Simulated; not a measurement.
# TaTi under changes of volume

One of the cells (17.573 Å³/atom); the others are scaled copies at fixed shape and fractional positions:

```
CELL_PARAMETERS angstrom
1.63288 -2.29749 0.00000
1.63288 2.29749 0.00000
0.00000 0.00000 4.68413
ATOMIC_POSITIONS crystal
Ta 0.00000 0.00000 0.00000
Ti 0.50000 0.50000 0.50000
```

The cell comes from a database or a generator and needn't be the stable form of this composition.

| Item | Value |
| --- | --- |
| Program | unnamed code |
| Functional | LDA |
| Potentials or basis | built-in PAW |
| Cutoff | 420 eV (not typed: the program's choice for these potentials) |
| k mesh | 10 × 10 × 6 |
| Occupations | fermi-dirac, width 0.05 eV |
| Spin | no spin polarisation |

```csv
volume (Å³/atom),energy over the lowest point (meV/atom),pressure (GPa)
16.518,0.00,0.0
16.870,4.07,-3.4
17.221,15.05,-6.4
17.573,32.32,-9.2
17.924,55.34,-11.7
18.276,83.60,-14.0
18.627,?,?
```

Problem. What does the run at 18.627 Å³/atom give?

Solution. Energy over the lowest point 116.65 meV/atom; pressure -16.1 GPa.

Worked out: A Birch-Murnaghan fit of order 3 (a polynomial in V^(-2/3)) to the other rows has its minimum at 16.50 Å³/atom, just outside them, with B0 = V·E''(V) = 163 GPa and B' = 3.4 at fixed shape and positions, which overstates the stiffness. It gives 116.56 meV/atom at 18.627 Å³/atom, against the run's 116.65, and -dE/dV = -16.1 GPa, against -16.1.

Energies are extrapolated to zero smearing.

Caveats: the PAW data sets come from PBE, with cores solved anew for the run's functional, which leaves a small shift of forces and pressure.

Timing: 7 timed runs behind this (LDA single point; inputs of 2 atoms) took 2.9 to 4.2 s of wall time each (median 4 s), on 2 threads of Arm Neoverse N1. Launch command: `dft run input.yaml --threads 2 --pin off --max-ram 5632MiB --backend cpu --events-out ev --progress --plain --runs-dir out`. The hosts were shared with other jobs. The program was a development build.
